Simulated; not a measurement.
# BaGaBO3F2 — Ba-135 NMR of the central transition

Cell: a Materials Project structure (computed, not necessarily an observed phase), taken as it stands.

Space group P6_3/m (No. 176); a = 4.9478, c = 9.8662 Å, γ = 120.00°.

| site | Wyckoff | site symmetry | x | y | z |
| --- | --- | --- | --- | --- | --- |
| Ba | 2b | -3.. | 0.0000 | 0.0000 | 0.0000 |
| Ga | 2c | -6.. | 0.3333 | 0.6667 | 0.2500 |
| B | 2d | -6.. | 0.6667 | 0.3333 | 0.2500 |
| O | 6h | m.. | 0.9345 | 0.6233 | 0.2500 |
| F | 4f | 3.. | 0.3333 | 0.6667 | 0.4523 |

One atom of each set is listed.

The numbers come from a DFT calculation (PBE, plane waves and PAW, with spin–orbit coupling, 420 eV cutoff, Γ-centred 5×5×2 k-points, Fermi–Dirac smearing 0.02 eV).

Ba-135 has I = 3/2 and Q = 153.0 mb (Pyykkö 2018); at 11.7 T its Larmor frequency is ν₀ = 49.8 MHz (from the bare nuclear moment; shielding lowers the observed one by a per cent or two). Only the quadrupole interaction is simulated: positions count from each site's isotropic chemical shift, and J coupling is left out, as are shift anisotropy and dipolar coupling, which fast spinning averages.

Simulated pattern of one Ba site (fast magic-angle spinning, Gaussian broadening 0.02 kHz):

```csv
offset (kHz),height
-0.5746,0
-0.5611,1
-0.5476,3
-0.5341,5
-0.5206,5
-0.5071,5
-0.4936,5
-0.4801,5
-0.4666,5
-0.4531,5
-0.4396,5
-0.4261,6
-0.4126,6
-0.3991,6
-0.3856,6
-0.3721,7
-0.3586,18
-0.3451,64
-0.3316,74
-0.3181,53
-0.3046,44
-0.2912,40
-0.2777,38
-0.2642,36
-0.2507,35
-0.2372,34
-0.2237,34
-0.2102,34
-0.1967,35
-0.1832,36
-0.1697,37
-0.1562,39
-0.1427,42
-0.1292,47
-0.1157,54
-0.1022,70
-0.0887,100
-0.0752,68
-0.0617,9
-0.0482,0
```

Question: Which |C_Q| and η does the pattern imply?

Answer: The pattern spans 0.472 kHz before broadening and its centre of gravity is at -0.220 kHz, which fixes P_Q; the places of the horns and steps fix η. That gives P_Q = 0.663 MHz, |C_Q| = 0.663 MHz and η = 0.00. The sign of C_Q can't be read from the pattern.

An axis of threefold or higher order runs through Ba, so V_zz lies along it and η is zero.

The run took 2.9 min of wall time (2.9 min of CPU time) and 1.4 GiB at its peak, on 1 thread of Arm Neoverse V1 (aarch64; 8 cores open to the job, memory cap 2.5 GiB, no GPU), a shared host with a load of 0.4 a core.
